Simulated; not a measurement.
# SnSe2: optical response

This session takes SnSe2 and sets out to tighten the relaxation for response calculations, estimate band transport and get the dielectric function.

Method: DFT PBE+D3(BJ), scalar-relativistic, plane waves, PAW.

3 further runs of the same task are left out: 3 set aside as unsound or not needed.

**What was measured.**

From a printed reference work, data compilation, for a bulk crystal of SnSe2: lattice constant a 3.811 Å.

From “Spacing Dependent and Doping Independent Superconductivity in Intercalated 1T Two Dimensional SnSe2”, 2019, arxiv:1903.08036, for a powder of SnSe2: lattice constant c 6.137 Å.

The results are compared with them further down.

**1. Starting point**

It takes space group P-3m1 (No. 164, trigonal). Conventional cell: a = 3.838 Å, b = 3.838 Å, c = 6.015 Å, α = 90.00°, β = 90.00°, γ = 120.00°. Sn (site symmetry -3m) is surrounded by 6 Se at 2.73 Å. Around Se (site symmetry 3m) lie 3 Sn at 2.73 Å.

As a file:

```
CELL_PARAMETERS angstrom
3.83808 0.00000 0.00000
-1.91904 3.32387 0.00000
0.00000 0.00000 6.01468
ATOMIC_POSITIONS crystal
Sn 0.00000 0.00000 0.00000
Se 0.33333 0.66667 0.26509
Se 0.66667 0.33333 0.73491
```

This cell was relaxed beforehand with the same method: volume 25.58 Å³/atom, gap on the mesh 0.35 eV.

**2. A stricter relaxation**

Response runs need a geometry at rest under their own mesh and occupations; hence this stricter relaxation.

Input file input.yaml:

```yaml
crystal:
  lattice:
    - [3.8380776354, 0.0, 0.0]
    - [-1.9190388177, 3.3238727339, 0.0]
    - [0.0, 0.0, 6.0146785162]
  atoms:
    - { symbol: Sn, position: [0.0, 0.0, 0.0] }
    - { symbol: Se, position: [0.3333333333, 0.6666666667, 0.2650914472] }
    - { symbol: Se, position: [0.6666666667, 0.3333333333, 0.7349085528] }
basis:
  ecutwfc: 420
kpoints:
  mp_grid: { grid: [12, 12, 6] }
hamiltonian:
  xc: pbe
  dispersion: d3bj
scf:
  occupations: { method: fixed }
output:
  forces: true
  stress: true
  eigenvalues: true
relax:
  adjacent_minimum: "off"
  f_tol: 0.001
  max_steps: 60
  cell: { stress_tol: 0.01 }
```

Run with:

```bash
$ dft run input.yaml --threads 2 --pin off --max-ram 5120MiB --backend cpu --events-out ev --progress --plain --runs-dir out
```

Log:

```text
Warning: RAYON_NUM_THREADS=2 ignored (pool sized by the plan → 2); use --threads N
Engine: dft, x86_64-unknown-linux-gnu
Pseudopotentials: kind: paw
Pseudopotential: Sn, paw, valence charge 14, recommended cutoff 420 eV (normal), Sn.paw
Pseudopotential: Se, paw, valence charge 16, recommended cutoff 420 eV (normal), Se.paw
Functional definition: PBE
  parameter kappa = 0.804
  parameter beta = 0.06672455060314922
  exchange = pbe_x(kappa = kappa, mu = beta*pi^2/3)
  correlation = pbe_c(beta = beta)
Crystal: 3 atoms, lattice volume = 76.731 Å³
Basis set: ecut = 420 eV, 1485 PW (Γ), exchange–correlation on 54×54×90 points (8 copies of the dense FFT grid, shifted against one another)
Bands: 28, of which v1, the nominal top of the filled ones, is band 23 counted from 1 (22 counted from 0)
Symmetry: 12 space group operations
Space group: P-3m1 (ITA 164), of the structure as read, at distance tolerance 4.2e-5 Å
k-points: 100 of 864
Non-local potential: Sn, projectors of the file, l = 0: 2, l = 1: 2, l = 2: 2, l = 3: 2
Non-local potential: Se, projectors of the file, l = 0: 2, l = 1: 2, l = 2: 3, l = 3: 1
PAW form: soft (Blöchl's): semilocal exchange-correlation on the pseudo side does not see the compensation charge
PAW one-centre angular grid: Sn, 590 points (default); XC on 64 Gauss nodes
PAW one-centre angular grid: Se, 590 points (default); XC on 64 Gauss nodes
Initial density: superposition of atomic densities (neutral atoms: chi_scale 0, normalization atom), corrected by the library's trained network
Initial wavefunctions: pseudopotential atomic-orbital guess
Functional: x = pbe(κ = 0.804, μ = 0.2195149727645171), c = pbe(β = 0.06672455060314922)
SCF iter   1: F=—  HF=-16964.423847 eV  |F-HF|=—  |Δ(HF+E_count)|=         —  Δρ=1.68e-3  dr2=2.74e-3  ethr=1.77e-3  ⟨swp⟩=5.0  Hψ=10178  notcnv=0  defer=288
preconditioner: auto → Resta (q_TF=auto, 2.505 Å⁻¹)  ε∞=2.8  [insulator: Δε(μ)=0.371 eV  Ē_g=16.020 eV  n_scr=22 (ndim 8)  ℏωp=21.6 eV  f_vac=0.044  ε∞_Penn≈2.8]
SCF iter   2: F=—  HF=-16964.422633 eV  |F-HF|=—  |Δ(HF+E_count)|=   1.21e-3  Δρ=7.54e-4  dr2=3.15e-4  ethr=5.95e-6  ⟨swp⟩=2.2  Hψ=5900  notcnv=0  defer=296
SCF iter   3: F=—  HF=-16964.422724 eV  |F-HF|=—  |Δ(HF+E_count)|=   9.10e-5  Δρ=3.53e-4  dr2=6.26e-5  ethr=6.85e-7  ⟨swp⟩=2.0  Hψ=5202  notcnv=0  defer=296
SCF iter   4: F=—  HF=-16964.422766 eV  |F-HF|=—  |Δ(HF+E_count)|=   4.21e-5  Δρ=9.72e-5  dr2=5.45e-6  ethr=1.36e-7  ⟨swp⟩=2.0  Hψ=3491  notcnv=0  defer=107
SCF iter   5: F=—  HF=-16964.422771 eV  |F-HF|=—  |Δ(HF+E_count)|=   5.01e-6  Δρ=2.09e-5  dr2=4.29e-7  ethr=1.18e-8  ⟨swp⟩=2.1  Hψ=3570  notcnv=0  defer=142
SCF iter   6: F=-16964.422772 eV  HF=-16964.422772 eV  |F-HF|=5.34e-8  |Δ(HF+E_count)|=   5.21e-7  Δρ=6.55e-6  dr2=4.31e-8  ethr=2.17e-10  ⟨swp⟩=10.5  Hψ=15775  notcnv=0
SCF 1 converged in 6 iterations: F = -16964.422772 eV  dr2 = 4.31e-8
relax step   1: F+E_penalty+E_count = -16964.42277191 eV  Δ(F+E_penalty+E_count) = +0.000e0 eV  max|allowed force component| = 1.139e-3 eV/Å  Δτ_max = 0.0000 Å  P = +0.017 GPa  Ω = 76.731 Å³  (6 SCF iters, dr2 threshold 1.00e-7 eV, accepted)
Crystal: 3 atoms, lattice volume = 76.816 Å³
Initial density: handed on by an earlier stage of this run
Initial wavefunctions: those handed on with the density
iter 1 solved again at ethr=5.37e-8 eV; its pass at ethr=3.10e-3 eV (dr2=2.47e-5 eV) is discarded
SCF iter   1: F=—  HF=-16964.422744 eV  |F-HF|=—  |Δ(HF+E_count)|=         —  Δρ=1.20e-4  dr2=2.37e-5  ethr=5.37e-8  ⟨swp⟩=2.0  Hψ=11984  notcnv=0  defer=226
preconditioner: auto → Resta (q_TF=auto, 2.505 Å⁻¹)  ε∞=2.8  [insulator: Δε(μ)=0.356 eV  Ē_g=16.036 eV  n_scr=22 (ndim 8)  ℏωp=21.6 eV  f_vac=0.046  ε∞_Penn≈2.8]
SCF iter   2: F=—  HF=-16964.422743 eV  |F-HF|=—  |Δ(HF+E_count)|=   1.33e-6  Δρ=5.38e-5  dr2=2.86e-6  ethr=5.14e-8  ⟨swp⟩=2.0  Hψ=3180  notcnv=0  defer=100
SCF iter   3: F=—  HF=-16964.422742 eV  |F-HF|=—  |Δ(HF+E_count)|=   1.21e-6  Δρ=1.88e-5  dr2=3.71e-7  ethr=6.23e-9  ⟨swp⟩=2.1  Hψ=3470  notcnv=0  defer=100
SCF iter   4: F=—  HF=-16964.422742 eV  |F-HF|=—  |Δ(HF+E_count)|=   3.76e-8  Δρ=4.95e-6  dr2=2.15e-8  ethr=8.06e-10  ⟨swp⟩=2.1  Hψ=4885  notcnv=0  defer=100
SCF iter   5: F=-16964.422742 eV  HF=-16964.422742 eV  |F-HF|=1.24e-9  |Δ(HF+E_count)|=   3.34e-9  Δρ=2.06e-6  dr2=2.89e-9  ethr=7.39e-12  ⟨swp⟩=9.1  Hψ=14945  notcnv=0
SCF 2 converged in 5 iterations: F = -16964.422742 eV  dr2 = 2.89e-9
relax step   2: F+E_penalty+E_count = -16964.42274186 eV  Δ(F+E_penalty+E_count) = +3.005e-5 eV  max|allowed force component| = 1.050e-2 eV/Å  Δτ_max = 0.0015 Å  P = -0.009 GPa  Ω = 76.816 Å³  energy of the carried Pulay correction = -1.828e-5 eV  (5 SCF iters, dr2 threshold 3.40e-9 eV, rejected (line search))
Crystal: 3 atoms, lattice volume = 76.758 Å³
iter 1 solved again at ethr=3.77e-8 eV; its pass at ethr=3.10e-3 eV (dr2=1.74e-5 eV) is discarded
SCF iter   1: F=—  HF=-16964.422776 eV  |F-HF|=—  |Δ(HF+E_count)|=         —  Δρ=1.15e-4  dr2=1.67e-5  ethr=3.77e-8  ⟨swp⟩=2.0  Hψ=11903  notcnv=0  defer=143
preconditioner: auto → Resta (q_TF=auto, 2.505 Å⁻¹)  ε∞=2.8  [insulator: Δε(μ)=0.349 eV  Ē_g=16.036 eV  n_scr=22 (ndim 8)  ℏωp=21.6 eV  f_vac=0.046  ε∞_Penn≈2.8]
SCF iter   2: F=—  HF=-16964.422778 eV  |F-HF|=—  |Δ(HF+E_count)|=   1.91e-6  Δρ=5.08e-5  dr2=2.01e-6  ethr=3.62e-8  ⟨swp⟩=2.0  Hψ=3179  notcnv=0  defer=100
SCF iter   3: F=—  HF=-16964.422775 eV  |F-HF|=—  |Δ(HF+E_count)|=   3.01e-6  Δρ=1.59e-5  dr2=2.38e-7  ethr=4.38e-9  ⟨swp⟩=2.1  Hψ=3603  notcnv=0  defer=100
SCF iter   4: F=—  HF=-16964.422775 eV  |F-HF|=—  |Δ(HF+E_count)|=   1.51e-9  Δρ=4.44e-6  dr2=1.64e-8  ethr=5.17e-10  ⟨swp⟩=2.3  Hψ=4715  notcnv=0  defer=100
SCF iter   5: F=—  HF=-16964.422775 eV  |F-HF|=—  |Δ(HF+E_count)|=   1.76e-9  Δρ=1.53e-6  dr2=1.98e-9  ethr=3.57e-11  ⟨swp⟩=2.0  Hψ=5000  notcnv=0  defer=100
SCF iter   6: F=—  HF=-16964.422775 eV  |F-HF|=—  |Δ(HF+E_count)|=   1.00e-9  Δρ=4.25e-7  dr2=1.75e-10  ethr=4.31e-12  ⟨swp⟩=2.0  Hψ=5000  notcnv=0  defer=100
SCF iter   7: F=—  HF=-16964.422775 eV  |F-HF|=—  |Δ(HF+E_count)|=  2.84e-10  Δρ=1.16e-7  dr2=1.10e-11  ethr=1.00e-12  ⟨swp⟩=2.0  Hψ=3334  notcnv=0  defer=100
SCF iter   8: F=-16964.422775 eV  HF=-16964.422775 eV  |F-HF|=7.28e-12  |Δ(HF+E_count)|=  2.91e-11  Δρ=2.67e-8  dr2=7.67e-13  ethr=1.00e-12  ⟨swp⟩=9.9  Hψ=15242  notcnv=0
SCF 3 converged in 8 iterations: F = -16964.422775 eV  dr2 = 7.67e-13
relax step   3: F+E_penalty+E_count = -16964.42277514 eV  Δ(F+E_penalty+E_count) = -3.225e-6 eV  max|allowed force component| = 1.973e-3 eV/Å  Δτ_max = 0.0002 Å  P = -0.013 GPa  Ω = 76.758 Å³  energy of the carried Pulay correction = -5.797e-6 eV  (8 SCF iters, accepted)
Crystal: 3 atoms, lattice volume = 76.734 Å³
iter 1 solved again at ethr=9.99e-10 eV; its pass at ethr=3.10e-3 eV (dr2=4.59e-7 eV) is discarded
SCF iter   1: F=—  HF=-16964.422779 eV  |F-HF|=—  |Δ(HF+E_count)|=         —  Δρ=2.68e-5  dr2=3.64e-7  ethr=9.99e-10  ⟨swp⟩=3.0  Hψ=12675  notcnv=0  defer=100
preconditioner: auto → Resta (q_TF=auto, 2.505 Å⁻¹)  ε∞=2.8  [insulator: Δε(μ)=0.348 eV  Ē_g=16.037 eV  n_scr=22 (ndim 8)  ℏωp=21.6 eV  f_vac=0.046  ε∞_Penn≈2.8]
SCF iter   2: F=—  HF=-16964.422783 eV  |F-HF|=—  |Δ(HF+E_count)|=   4.12e-6  Δρ=1.38e-5  dr2=8.76e-8  ethr=7.91e-10  ⟨swp⟩=2.1  Hψ=3119  notcnv=0  defer=100
SCF iter   3: F=—  HF=-16964.422783 eV  |F-HF|=—  |Δ(HF+E_count)|=   8.21e-9  Δρ=2.94e-6  dr2=7.24e-9  ethr=1.90e-10  ⟨swp⟩=2.0  Hψ=3253  notcnv=0  defer=100
SCF iter   4: F=-16964.422783 eV  HF=-16964.422783 eV  |F-HF|=3.38e-10  |Δ(HF+E_count)|=   2.75e-9  Δρ=7.87e-7  dr2=5.39e-10  ethr=4.18e-12  ⟨swp⟩=8.0  Hψ=14456  notcnv=0
SCF 4 converged in 4 iterations: F = -16964.422783 eV  dr2 = 5.39e-10
relax step   4: F+E_penalty+E_count = -16964.42278270 eV  Δ(F+E_penalty+E_count) = -7.559e-6 eV  max|allowed force component| = 3.530e-4 eV/Å  Δτ_max = 0.0003 Å  P = -0.002 GPa  Ω = 76.734 Å³  energy of the carried Pulay correction = -7.643e-7 eV  (4 SCF iters, dr2 threshold 1.92e-9 eV, accepted)
Initial wavefunctions: pseudopotential atomic-orbital guess (no wavefunctions were taken with the density)
iter 1 solved again at ethr=9.05e-8 eV; its pass at ethr=3.10e-3 eV (dr2=4.16e-5 eV) is discarded
SCF iter   1: F=—  HF=-16964.422777 eV  |F-HF|=—  |Δ(HF+E_count)|=         —  Δρ=1.12e-6  dr2=5.66e-10  ethr=9.05e-8  ⟨swp⟩=3.0  Hψ=18060  notcnv=0  defer=296
eigensolver tolerance schedule: the retry pair's looser diagonalisation over-reported the residual by 73622.85 of it (diagonalisation noise at an unbounded share of the residual, at the tolerance the schedule requests for it); recorded, not acted on — ethr = c·dr2/N_el stays at c = 1.0e-1
preconditioner: auto → Resta (q_TF=auto, 2.505 Å⁻¹)  ε∞=2.8  [insulator: Δε(μ)=0.348 eV  Ē_g=16.038 eV  n_scr=22 (ndim 8)  ℏωp=21.6 eV  f_vac=0.045  ε∞_Penn≈2.8]
SCF iter   2: F=—  HF=-16964.422780 eV  |F-HF|=—  |Δ(HF+E_count)|=   3.71e-6  Δρ=6.93e-7  dr2=2.58e-10  ethr=1.23e-12  ⟨swp⟩=3.3  Hψ=6417  notcnv=0  defer=178
SCF iter   3: F=—  HF=-16964.422780 eV  |F-HF|=—  |Δ(HF+E_count)|=  2.44e-10  Δρ=3.63e-7  dr2=8.99e-11  ethr=1.00e-12  ⟨swp⟩=2.1  Hψ=3079  notcnv=0  defer=178
SCF iter   4: F=—  HF=-16964.422780 eV  |F-HF|=—  |Δ(HF+E_count)|=  1.64e-10  Δρ=6.39e-8  dr2=2.87e-12  ethr=1.00e-12  ⟨swp⟩=2.0  Hψ=3073  notcnv=0  defer=178
SCF iter   5: F=-16964.422780 eV  HF=-16964.422780 eV  |F-HF|=3.64e-12  |Δ(HF+E_count)|=  7.28e-12  Δρ=2.91e-8  dr2=7.27e-13  ethr=1.00e-12  ⟨swp⟩=10.6  Hψ=15959  notcnv=0
SCF 5 converged in 5 iterations: F = -16964.422780 eV  dr2 = 7.27e-13
relax step   5: F+E_penalty+E_count = -16964.42278034 eV  Δ(F+E_penalty+E_count) = +2.352e-6 eV  max|allowed force component| = 3.617e-4 eV/Å  Δτ_max = 0.0000 Å  P = -0.002 GPa  Ω = 76.734 Å³  stress off target by 2.81e-3 GPa  SCF on the basis re-selected at this cell (its energy is not comparable with the rows above)  (5 SCF iters)
basis re-selected at this cell: Δ(F+E_penalty+E_count) = +2.352e-6 eV, ΔP = -0.000 GPa vs the last step (what re-selecting the basis moved, of the pressure what is left beyond the Pulay correction that the steps carried, after the strain that the cell walked since its last selection, with what the two solves' SCF thresholds leave and, on support functions, any second-order correction that the steps lacked; it is no measure of the basis error at this ecutwfc). This SCF's stress stands 2.81e-3 GPa from its target on what of the cell is left free (relax.cell.stress_tol is 1.00e-2 GPa) and its largest allowed force component is 3.62e-4 eV/Å (relax.f_tol is 1.00e-3 eV/Å): within both
SCF converged after 5 iterations
Free energy (F): -16964.422780 eV
Harris-Foulkes:  -16964.422780 eV  (|F-HF|=3.64e-12)
Internal energy: -16964.422780 eV  (E = F + TS)
E sigma→0 (E₀):  -16964.422780 eV
Fermi energy:    8.411223 eV
--- Per-component energies (eV) ---
  E_band       = -851.960623
  E_kinetic    = 424.407509
  E_local      = -5861.201627  (includes V_loc(G=0)·N_el)
  E_nonlocal   = -1222.348466
  E_hartree    = 3011.533841
  E_xc         = -589.718540
  E_vxc        = -291.165629  (∫ρ·V_xc dr)
  E_paw        = -7963.601535  (= ΣΔE_a)
  E_vpaw       = 75.281132  (= ΣTr[D̂ρ^β])
  E_aug_tail   = -0.001196  (compensation charges beyond the density's cutoff)
  E_ewald      = -4762.400768
  E_disp       = -1.091998  (pairwise vdW)
  E_smearing   = -0.000000  (= −TS)
  E_closure    = 0.000000  (closes the sum)
  Σ components = -16964.422780   (vs F -16964.422780, Δ=0.00e0)
--- Forces (eV/Å), atoms counted from 1 ---
  atom   1  Sn     0.00000000     0.00000000     0.00000000
  atom   2  Se    -0.00000000     0.00000000     0.00036172
  atom   3  Se     0.00000000    -0.00000000    -0.00036172
  max |Σ_I F_I| component: 5.42e-20 eV/Å
--- Stress (GPa, compression-positive) ---
       -0.001857       0.000000      -0.000000
       -0.000000      -0.001857      -0.000000
        0.000000      -0.000000      -0.002809
  P = ⅓ Tr σ = -0.0022 GPa (-0.022 kbar)
--- Band table (eV; the first three rows and the last of 100) ---
  k-point 0: bands = ["-38.6028", "-38.6028", "-38.6027", "-38.6027", "-38.5825", "-38.5825", "-38.5817", "-38.5817", "-38.5741", "-38.5740", "-13.0036", "-13.0036", "-12.9702", "-12.9589", "-12.9589", "-5.5463", "-3.8473", "1.9013", "7.6712", "7.6712", "7.8364", "7.8364", "8.2705", "9.0964", "11.3142", "12.8783", "12.8783", "16.4749"]
  k-point 1: bands = ["-38.6027", "-38.6027", "-38.6027", "-38.6027", "-38.5824", "-38.5824", "-38.5818", "-38.5818", "-38.5741", "-38.5740", "-13.0036", "-13.0036", "-12.9702", "-12.9589", "-12.9589", "-5.4892", "-3.9660", "2.1326", "7.4717", "7.6033", "7.6033", "7.9273", "7.9273", "9.7525", "11.3108", "12.7766", "12.7766", "16.4226"]
  k-point 2: bands = ["-38.6027", "-38.6027", "-38.6027", "-38.6027", "-38.5823", "-38.5823", "-38.5819", "-38.5819", "-38.5741", "-38.5740", "-13.0036", "-13.0036", "-12.9701", "-12.9589", "-12.9589", "-5.3467", "-4.2236", "2.6708", "6.4484", "7.5304", "7.5304", "8.0476", "8.0476", "10.4513", "11.2620", "12.5850", "12.5850", "15.9831"]
  k-point 99: bands = ["-38.6025", "-38.6024", "-38.6024", "-38.6024", "-38.5824", "-38.5822", "-38.5822", "-38.5820", "-38.5737", "-38.5737", "-13.0172", "-13.0172", "-12.9592", "-12.9592", "-12.9412", "-3.5584", "-3.5584", "1.0825", "4.0709", "4.0709", "4.5387", "7.9800", "7.9800", "10.5911", "12.5778", "12.5778", "14.0589", "16.5209"]
--- Relaxed structure (4 steps of the walk, 3 accepted, 1 SCFs on fresh bases) ---
  F+E_penalty+E_count = -16964.42278034 eV   max|allowed force component| = 3.617e-4 eV/Å   (the final SCF, on the basis selected at the relaxed cell)
  cell:  # Å, volume = 76.7345 Å³
    - [3.8397304834326036, 0.0, -9.277467642647653e-34]
    - [-1.9198652417163018, 3.3253041423381386, -4.722660316711549e-20]
    - [-2.5442873641040755e-33, -8.545839693651282e-20, 6.009779103921697]
  atoms:
    - { symbol: Sn, position: [-6.318291315637733e-36, -1.6598068763426397e-36, 0.0] }
    - { symbol: Se, position: [0.33333333333333326, 0.6666666666666665, 0.26517977915333896] }
    - { symbol: Se, position: [0.6666666666666666, 0.33333333333333326, 0.7348202208466609] }
```

Run time: 78 s. Hardware: 2 threads of AMD EPYC (Zen 3), shared host; peak memory 0.5 GiB.

The steps of the relaxation:

```
step  E - E(step 1) (eV/cell)  largest force component (eV/Å)  pressure (GPa)  volume (Å³)
   1                   0.0000                          0.0011            0.02        76.73
   2                   0.0000                          0.0105           -0.01        76.82
   3                   0.0000                          0.0020           -0.01        76.76
   4                   0.0000                          0.0004            0.00        76.73
   5                   0.0000                          0.0004            0.00        76.73
```

Step 1 is the start. Step 5 repeats the geometry before it on a plane-wave basis chosen anew for that cell, so its energy need not be comparable with the rows above. Step 2 was tried and not accepted.

|  | before | after | change |
| --- | --- | --- | --- |
| a (Å) | 3.838 | 3.840 | 0.0 % |
| b (Å) | 3.838 | 3.840 | 0.0 % |
| c (Å) | 6.015 | 6.010 | -0.1 % |
| volume (Å³/atom) | 25.58 | 25.58 | 0.0 % |
| shortest distance (Å) | 2.730 | 2.730 | 0.0 % |
| space group (0.01 Å) | P-3m1 | P-3m1 | same |

Forces and stress were held to the start's 12 operations: a distortion of lower symmetry was not tested.

**3. States by energy, for transport**

Input file input.yaml:

```yaml
crystal:
  lattice:
    - [3.8397304834, 0.0, 0.0]
    - [-1.9198652417, 3.3253041423, 0.0]
    - [0.0, 0.0, 6.0097791039]
  atoms:
    - { symbol: Sn, position: [0.0, 0.0, 0.0] }
    - { symbol: Se, position: [0.3333333333, 0.6666666667, 0.2651797792] }
    - { symbol: Se, position: [0.6666666667, 0.3333333333, 0.7348202208] }
basis:
  ecutwfc: 420
kpoints:
  mp_grid: { grid: [12, 12, 6] }
hamiltonian:
  xc: pbe
  dispersion: d3bj
scf:
  occupations: { method: gaussian, width: 0.02 }
output:
  eigenvalues: true
  states_by_energy: {}
checkpoint:
  read: start.run
  write: ck
  compress: false
  write_wavefunctions: false
  write_every: 100000
```

Run with:

```bash
$ dft run input.yaml --threads 2 --pin off --max-ram 5120MiB --backend cpu --events-out ev --progress --plain --runs-dir out
```

Log, cut to the lines that bear on the results:

```text
Warning: checkpoint.read: basis.xc_grid differs: saved 2, current 1 (points along each axis for each point of the dense box; where the key is left out runs that use forces, runs that use the stress, dielectric runs by a finite field, finite-displacement phonons, runs of [...]
Warning: RAYON_NUM_THREADS=2 ignored (pool sized by the plan → 2); use --threads N
[...]
[... 4 set-up lines as earlier in the session ...]
[...]
Crystal: 3 atoms, lattice volume = 76.734 Å³
Basis set: ecut = 420 eV, 1485 PW (Γ)
Bands: 28, of which v1, the nominal top of the filled ones, is band 23 counted from 1 (22 counted from 0)
[... 2 set-up lines as earlier in the session ...]
k-points: 100 of 864
[...]
SCF iter   1: F=—  HF=-16964.422788 eV  |F-HF|=—  |Δ(HF+E_count)|=         —  Δρ=3.55e-7  dr2=9.18e-11  ethr=1.20e-7  ⟨swp⟩=3.1  Hψ=20092  notcnv=0
[...]
SCF iter   2: F=-16964.422788 eV  HF=-16964.422788 eV  |F-HF|=1.46e-11  |Δ(HF+E_count)|=   3.44e-8  Δρ=2.08e-7  dr2=2.90e-11  ethr=1.00e-12  ⟨swp⟩=6.1  Hψ=11860  notcnv=0
[...]
NSCF: frozen V_eff on 8 k-points
SCF converged after 2 iterations
Free energy (F): -16964.422788 eV
[...]
E sigma→0 (E₀):  -16964.422788 eV
Fermi energy:    8.585433 eV
[...]
--- Band table (eV; the first three rows and the last of 100) ---
[...]
```

Wall time 44 min (2 threads of AMD EPYC (Zen 3), shared host); peak memory 1.5 GiB.

From states_by_energy.tsv, Boltzmann transport with a constant relaxation time and rigid bands; the chemical potential follows from the electron count.

At 300 K, against doping (cm⁻³); masses are sorted principal values:

```tsv
doping	S xx, yy, zz (μV/K)	conductivity masses (m0)
n 1e18	-492, -492, -480	0.25, 0.29, 0.29
n 1e19	-299, -299, -292	0.25, 0.29, 0.29
n 1e20	-126, -126, -118	0.27, 0.30, 0.30
n 1e21	-36, -36, -23	0.35, 0.35, 0.47
p 1e18	563, 563, 584	0.31, 1.13, 1.13
p 1e19	401, 401, 398	0.32, 1.16, 1.16
p 1e20	208, 208, 201	0.32, 1.19, 1.19
p 1e21	82, 82, 39	0.46, 1.24, 1.24
```

[end of part 1 of 2]
